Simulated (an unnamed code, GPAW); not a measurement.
## A script for BaMg2Sb2 (GLLB-SC)

These are simulated results from GPAW 26.7.0, not measurements. The cell began as a measured structure and was relaxed with r2SCAN in plane waves (unnamed code). All runs are without spin polarisation.

The symmetry is P-3m1 (No. 164, trigonal); conventional cell a = 4.790 Å, c = 8.191 Å, 32.56 Å³ an atom. Around Ba lie 6 Sb at 3.54 Å; around Mg lie 4 Sb at 2.90 Å; around Sb lie 4 Mg at 2.90 Å and 3 Ba at 3.54 Å.

GLLB-SC is a model potential. Its fundamental gap is the Kohn-Sham gap plus a derivative discontinuity, which the script evaluates at the band edges among the listed k points. Its total energy isn't variational and serves nothing here.

Input script:

```python
import json
from ase import Atoms
from gpaw import GPAW, PW, FermiDirac

atoms = Atoms(['Ba', 'Mg', 'Mg', 'Sb', 'Sb'],
              cell=[[4.79042268, 0.0, 0.0], [-2.39521134, 4.14862773, 0.0], [0.0, 0.0, 8.19130592]],
              scaled_positions=[[0.0, 0.0, 0.0], [0.333333333, 0.666666667, 0.623105331], [0.666666667, 0.333333333, 0.376894669], [0.333333333, 0.666666667, 0.269244802], [0.666666667, 0.333333333, 0.730755198]],
              pbc=True)
calc = GPAW(mode=PW(400), xc='GLLBSC', kpts={'size': (6, 6, 2), 'gamma': True},
            occupations=FermiDirac(0.02), maxiter=100, legacy_gpaw=True, txt='gpaw.txt')
atoms.calc = calc
res = {'energy': atoms.get_potential_energy(force_consistent=True)}
res['electrons'] = calc.get_number_of_electrons()
res['k'] = calc.get_ibz_k_points().tolist()
res['levels'] = [calc.get_eigenvalues(kpt=i).tolist() for i in range(len(res['k']))]
points = [[0.0, 0.0, 0.0], [0.5, 0.0, 0.0], [0.333333, 0.333333, 0.0], [0.0, 0.0, 0.5], [0.5, 0.0, 0.5], [0.333333, 0.333333, 0.5], [0.0, 0.5, 0.0]]
bands = calc.fixed_density(kpts=points, symmetry='off', nbands=round(res['electrons']) // 2 + 6, convergence={'bands': -2}, txt='bands.txt')
res['points'] = [bands.get_eigenvalues(kpt=i).tolist() for i in range(len(points))]
homo, lumo = bands.get_homo_lumo()
potential = calc.hamiltonian.xc.response.calculate_discontinuity_potential(homo, lumo)
res['discontinuity'] = bands.hamiltonian.xc.response.calculate_discontinuity(potential)
json.dump(res, open('results.json', 'w'))
print('free energy (eV):', round(res['energy'], 5))
```

Command: `python run.py`.

The log gpaw.txt, trimmed of paths, versions and times, then the last line on the terminal. An iter line gives the energy in eV and the logarithms of the changes of orbitals (plane waves alone) and density (c: converged):

```
___ ___ ___ _ _ _
 |   |   |_  | | | |

 | | | | | . | | | |

 |__ |  _|___|_____|  26.7.0
 |___|_|

Input parameters:
  kpts: {gamma: True,
         size: (6, 6, 2)}
  maxiter: 100
  mode: {ecut: 400.0,
         name: pw}
  occupations: {fixmagmom: False,
                name: fermi-dirac,
                width: 0.02}
  xc: GLLBSC

System changes: positions, numbers, cell, pbc, initial_charges, initial_magmoms

Initialize ...

species:
  Ba:
    name:    Barium
    Z:       56.0
    valence: 10
    core:    46
    charge:  0.0  # [|e|]
    compensation charges:
      type: gauss
      rc: 0.37  # [Å]
      lmax: 2
    cutoffs:
      filter: 2.06  # [Å]
      core: 2.33  # [Å]
    projectors
    | kind |    occ | energy [eV] | rcut [Å] |

    |------|--------|-------------|----------|

    |   5s |  2.000 |     -33.195 |    1.164 |

    |   6s |  2.000 |      -4.543 |    1.164 |

    |   5p |  6.000 |     -18.426 |    1.164 |

    |    p |        |       0.000 |    1.164 |

    |    d |        |       0.000 |    1.164 |

    |    d |        |      27.211 |    1.164 |

    Using partial waves for Ba as LCAO basis

  Mg:
    name:    Magnesium
    Z:       12.0
    valence: 10
    core:    2
    charge:  0.0  # [|e|]
    compensation charges:
      type: gauss
      rc: 0.33  # [Å]
      lmax: 2
    cutoffs:
      filter: 1.86  # [Å]
      core: 0.54  # [Å]
    projectors
    | kind |    occ | energy [eV] | rcut [Å] |

    |------|--------|-------------|----------|

    |   2s |  2.000 |     -81.998 |    1.090 |

    |   3s |  2.000 |      -6.877 |    1.090 |

    |   2p |  6.000 |     -48.239 |    1.085 |

    |   3p |  0.000 |      -3.605 |    1.085 |

    |    d |        |       0.000 |    1.037 |

    Using partial waves for Mg as LCAO basis

  Sb:
    name:    Antimony
    Z:       51.0
    valence: 15
    core:    36
    charge:  0.0  # [|e|]
    compensation charges:
      type: gauss
      rc: 0.36  # [Å]
      lmax: 2
    cutoffs:
      filter: 2.23  # [Å]
      core: 2.23  # [Å]
    projectors
    | kind |    occ | energy [eV] | rcut [Å] |

    |------|--------|-------------|----------|

    |   5s |  2.000 |     -14.453 |    1.154 |

    |   5p |  3.000 |      -6.823 |    1.233 |

    |   4d | 10.000 |     -35.067 |    1.196 |

    |    s |        |      12.758 |    1.154 |

    |    p |        |      20.389 |    1.233 |

    |    d |        |      -7.855 |    1.196 |

    Using partial waves for Sb as LCAO basis

Reference energy: -584474.138136  # eV

Spin-paired calculation

Convergence criteria:
 Maximum [total energy] change in last 3 cyles: 0.0005 eV / valence electron
 Maximum integral of absolute [dens]ity change: 0.0001 electrons / valence electron
 Maximum integral of absolute [eigenst]ate change: 4e-08 eV^2 / valence electron
 Maximum number of scf [iter]ations: 100
 (Square brackets indicate name in SCF output, whereas a 'c' in
 the SCF output indicates the quantity has converged.)

Symmetries present (total): 4

  ( 1  0  0)  ( 1  0  0)  (-1  0  0)  (-1  0  0)
  ( 0  1  0)  (-1 -1  0)  ( 1  1  0)  ( 0 -1  0)
  ( 0  0  1)  ( 0  0 -1)  ( 0  0  1)  ( 0  0 -1)

72 k-points: 6 x 6 x 2 Monkhorst-Pack grid + [1/12,1/12,1/4]
26 k-points in the irreducible part of the Brillouin zone
       k-points in crystal coordinates                weights
   0:     0.00000000    0.00000000    0.00000000          1/72
   1:     0.00000000    0.00000000    0.50000000          1/72
   2:     0.00000000    0.16666667    0.00000000          2/72
   3:     0.00000000    0.16666667    0.50000000          2/72
   4:     0.00000000    0.33333333    0.00000000          2/72
   5:     0.00000000    0.33333333    0.50000000          2/72
   6:     0.00000000    0.50000000    0.00000000          1/72
   7:     0.00000000    0.50000000    0.50000000          1/72
   8:     0.16666667    0.00000000    0.00000000          4/72
   9:     0.16666667    0.00000000    0.50000000          4/72
          ...
  25:     0.50000000    0.50000000    0.50000000          2/72

Wave functions: Plane wave expansion
  Cutoff energy: 400.000 eV
  Number of coefficients (min, max): 2934, 2988
  Pulay-stress correction: 0.000000 eV/Ang^3 (de/decut=0.000000)
  Using FFTW library
  ScaLapack parameters: grid=1x1, blocksize=None
  Wavefunction extrapolation:
    Improved wavefunction reuse through dual PAW basis

Occupation numbers: Fermi-Dirac:
  width: 0.0200  # eV

Eigensolver
   Davidson(niter=2)

Densities:
  Coarse grid: 24*24*40 grid
  Fine grid: 48*48*80 grid
  Total Charge: 0.000000

Density mixing:
  Method: separate
  Backend: msr1
  Linear mixing parameter: 0.05
  old densities: 10
  Width of damping distribution: 1.1
  Damping of long wavelength oscillations: 20

Hamiltonian:
  XC and Coulomb potentials evaluated on a 48*48*80 grid
  Using the GLLBSC Exchange-Correlation functional
  External potential:
    NoExternalPotential

XC parameters: GLLBSC functional being used consists of
  -----------------------------------------------------------------------
  | Weight | Module     | Description                                   |

  -----------------------------------------------------------------------
  |  1.000 | SCREENING  | GGA_X_PBE_SOL with 2 nearest neighbor stencil |

  |  1.000 | RESPONSE   | eps=0.0500 eV                                 |

  |  1.000 | XC         | GGA_C_PBE_SOL with 2 nearest neighbor stencil |

  -----------------------------------------------------------------------

Total number of cores used: 1

Number of atoms: 5
Number of atomic orbitals: 39
Number of bands in calculation: 39
Number of valence electrons: 60
Bands to converge: occupied

... initialized

Initializing position-dependent things.

Density initialized from atomic densities
Creating initial wave functions:
  39 bands from LCAO basis set
Positions:
   0 Ba     0.000000    0.000000    0.000000    ( 0.0000,  0.0000,  0.0000)
   1 Mg    -0.000000    2.765752    5.104046    ( 0.0000,  0.0000,  0.0000)
   2 Mg     2.395211    1.382876    3.087260    ( 0.0000,  0.0000,  0.0000)
   3 Sb    -0.000000    2.765752    2.205467    ( 0.0000,  0.0000,  0.0000)
   4 Sb     2.395211    1.382876    5.985839    ( 0.0000,  0.0000,  0.0000)

Unit cell:
           periodic     x           y           z      points  spacing
  1. axis:    yes    4.790423    0.000000    0.000000    24     0.1729
  2. axis:    yes   -2.395211    4.148628    0.000000    24     0.1729
  3. axis:    yes    0.000000    0.000000    8.191306    40     0.2048

  Lengths:   4.790423   4.790423   8.191306
  Angles:   90.000000  90.000000 120.000000

Effective grid spacing dv^(1/3) = 0.1919

iter:   1   -21.893984
iter:   2   -23.024909   -0.66  -1.33
iter:   3   -21.156387   -1.27  -1.20
iter:   4   -20.075121   -1.30  -1.54
iter:   5   -19.905096   -2.99  -1.50
iter:   6   -19.602197   -2.31  -1.53
iter:   7   -19.499522   -3.64  -1.74
iter:   8   -19.467074   -3.12  -1.72
iter:   9   -19.474306   -3.53  -1.89
iter:  10   -19.481732c  -2.86  -2.04
iter:  11   -19.474736c  -4.35  -3.38
iter:  12   -19.469381c  -5.21  -3.52
iter:  13   -19.448657c  -5.77  -3.86
iter:  14   -19.460442c  -6.07  -3.78
iter:  15   -19.460786c  -7.53c -4.76c

Converged after 15 iterations.

Energy contributions relative to reference atoms: (reference = -584474.138136)

Kinetic:        +45.944667
Potential:      -38.016498
External:        +0.000000
XC:             -27.408722
Entropy (-ST):   -0.000000
Local:           +0.019767
SIC:             +0.000000
--------------------------
Free energy:    -19.460786
Extrapolated:   -19.460786

GLLBSC response reference energy: 4.23688 eV (from HOMO)

Showing only first 2 kpts
 Kpt  Band  Eigenvalues  Occupancy
  0    28      4.23633    2.00000
  0    29      4.23633    2.00000
  0    30      6.20239    0.00000
  0    31      6.27030    0.00000

  1    28      3.74623    2.00000
  1    29      3.74623    2.00000
  1    30      6.17868    0.00000
  1    31      6.94144    0.00000

Fermi level: 5.01846

Gap: 1.184 eV
Transition (v -> c):
  (s=0, k=0, n=29, [0.00, 0.00, 0.00]) -> (s=0, k=6, n=30, [0.00, 0.50, 0.00])
Direct/indirect transitions are different
Direct gap: 1.966 eV
Transition at: (s=0, k=0, n=29, [0.00, 0.00, 0.00])

free energy (eV): -19.46079
```

The gap in the log is over the mesh alone; results.json adds the listed points. GLLB-SC gives a gap of 1.82 eV (1.184 eV Kohn-Sham over the listed points plus 0.639 eV discontinuity). On the same cell, plane-wave PBE (unnamed code, 6×6×4 k points and the special points) gives a gap of 0.88 eV and r2SCAN a gap of 1.20 eV; on shared hosts these took about 11 and 22 core-seconds on the 5-atom cell. Spin-orbit coupling, left out in all these runs, can cut or reorder the gap by tenths of an eV, up to about 1 eV with Pb or Bi.

No spin-orbit coupling is included; it can move band edges with weight on the heavy atoms by tenths of an eV.
